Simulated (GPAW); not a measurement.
## SiTe2 in GPAW: tuning density mixer

Crystal: SiTe2.

```
CELL_PARAMETERS angstrom
3.80047 0.00000 0.00000
-1.90024 3.29130 0.00000
0.00000 0.00000 7.07909
ATOMIC_POSITIONS crystal
Te 0.66667 0.33333 0.22659
Te 0.33333 0.66667 0.77341
Si 0.00000 0.00000 0.00000
```

The cell comes from a database or a generator and needn't be the stable form of this composition.

| Quantity | Value |
| --- | --- |
| Program | GPAW 26.7.0 |
| Task | tuning run |
| Functional | PBE |
| Potentials or basis | GPAW PAW data sets (gpaw-data 1.2.1) |
| Cutoff | 600 eV |
| Basis | pw |
| k mesh | 6 × 6 × 3 |
| Occupations | fermi-dirac, width 0.05 eV |
| Spin | no spin polarisation |

These are the settings of the first run; the series varies density mixer, with any setting tied to it.

Hardware: 1 thread of Arm Neoverse N1.

```csv
density mixer,energy less the last converged row (meV/atom),SCF cycles,wall time (s),peak memory (GiB)
default,0.00,10,25,0.17
pulay,0.00,13,31,0.17
pulay beta=0.02 nmaxold=8 weight=100.0,0.00,15,37,0.17
pulay beta=0.25 nmaxold=5 weight=1.0,0.00,11,28,0.17
msr1 nmaxold=20,0.00,10,25,0.18
msr1 beta=0.15,0.00,9,23,0.17
pulay beta=0.15 nmaxold=20 weight=50.0,0.00,12,29,0.18
msr1 weight=1.0,0.00,10,27,0.17
msr1 weight=100.0 beta=0.02,0.00,11,28,0.17
```

Fastest here: msr1 beta=0.15 (23 s), level within noise with default, msr1 nmaxold=20, msr1 weight=1.0; slowest of those that converged: pulay beta=0.02 nmaxold=8 weight=100.0 (37 s). These are single runs, one after another on one machine, so differences under about a fifth mean little.

 The run has no spin-orbit coupling, so splittings on Te are missing.
